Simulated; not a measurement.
Crystal: ZrSe3.

```
CELL_PARAMETERS angstrom
5.41090 0.00000 0.00000
0.00000 3.74880 0.00000
-1.22942 0.00000 9.36363
ATOMIC_POSITIONS crystal
Zr 0.71500 0.75000 0.34400
Zr 0.28500 0.25000 0.65600
Se 0.11200 0.75000 0.83100
Se 0.88800 0.25000 0.16900
Se 0.54400 0.75000 0.82600
Se 0.45600 0.25000 0.17400
Se 0.23800 0.75000 0.44600
Se 0.76200 0.25000 0.55400
```

Base run:

| Quantity | Value |
| --- | --- |
| Program | unnamed code |
| Functional | PBEsol |
| Potentials or basis | built-in PAW |
| Cutoff | 420 eV (not typed: the program's choice for these potentials) |
| k mesh | 5 × 7 × 3 |
| Occupations | fermi-dirac, width 0.05 eV |
| Spin | no spin polarisation |
| Hubbard terms | Zr d U = 6 eV |

Its results: band gap on the k mesh 0.75 eV, indirect (least direct gap 1.00 eV); pressure 3.4 GPa; largest force 0.528 eV/Å.

Q: The run is repeated on the same cell with these changes: hubbard terms from Zr d U = 6 eV to none; hubbard projectors from ortho-atomic (the default) to none. What comes out?

A: Band gap on the k mesh 0.53 eV, indirect (least direct gap 0.60 eV); pressure -0.4 GPa; largest force 0.273 eV/Å.

The U term pushes filled and empty states of the shell apart.

Caveats: the k mesh misses the band edges, so the gap on the mesh is wider than the one along the path; this functional lacks dispersion, which binds the layers, so the pressure and a relaxed spacing across them are unreliable; the PAW data sets come from PBE, with cores solved anew for the run's functional, which leaves a small shift of forces and pressure.

Wall times with 8 atoms in the input: PBEsol+U band structure, 27 s; PBEsol band structure, 30 s. They ran on 4 threads of Arm Neoverse V1. Launch command: `dft run input.yaml --threads 4 --pin off --max-ram 11264MiB --backend cpu --events-out ev --progress --plain --runs-dir out`. Each time covers all that its run computed. The hosts were shared with other jobs. The program was a development build.
